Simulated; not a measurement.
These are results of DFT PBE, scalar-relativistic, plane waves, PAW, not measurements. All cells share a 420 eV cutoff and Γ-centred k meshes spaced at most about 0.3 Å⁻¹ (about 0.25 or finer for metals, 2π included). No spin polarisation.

All energies are static (0 K, no zero-point motion).

Question: Which of these relaxed structures of Al4W is the lowest in energy?
A.

Space group Pm-3m (No. 221). a = 4.922 Å, b = 4.922 Å, c = 4.922 Å, α = 90.00°, β = 90.00°, γ = 90.00°
| atom | site | symmetry | x | y | z |
| --- | --- | --- | --- | --- | --- |
| Al | 3c | 4/mm.m | 0.0000 | 0.5000 | 0.5000 |
| Al | 1a | m-3m | 0.0000 | 0.0000 | 0.0000 |
| W | 1b | m-3m | 0.5000 | 0.5000 | 0.5000 |

B.

Space group Cm (No. 8). a = 5.280 Å, b = 17.822 Å, c = 5.242 Å, α = 90.00°, β = 100.00°, γ = 90.00°
| atom | site | symmetry | x | y | z |
| --- | --- | --- | --- | --- | --- |
| Al | 2a | m | 0.8539 | 0.0000 | 0.4874 |
| Al | 2a | m | 0.4957 | 0.0000 | 0.8480 |
| Al | 4b | 1 | 0.3413 | 0.0770 | 0.3125 |
| Al | 4b | 1 | 0.1856 | 0.1183 | 0.7846 |
| Al | 4b | 1 | 0.8191 | 0.1236 | 0.1929 |
| Al | 4b | 1 | 0.3151 | 0.2352 | 0.4178 |
| Al | 4b | 1 | 0.9766 | 0.2500 | 0.9280 |
| W | 2a | m | 0.0092 | 0.0000 | 0.0072 |
| W | 4b | 1 | 0.6706 | 0.1368 | 0.6697 |

Answer: B. The other, A, lies 0.96 eV/atom higher. Counting all near atoms (those within 1.25 times the shortest distance at each site; a plus sign parts nearer from farther groups; a slash parts the counts of unlike sites): B has Al 10+1/11/12/13, W 10/11; A has Al 2/12+8, W 6. Origin: A, invented; B, reached from a Materials Project cell.

Spin–orbit coupling, which can matter for W, is left out. Cells relaxed within their symmetry can be saddle points. Some types were kept out of the candidates beforehand, so the set may lack a known form.
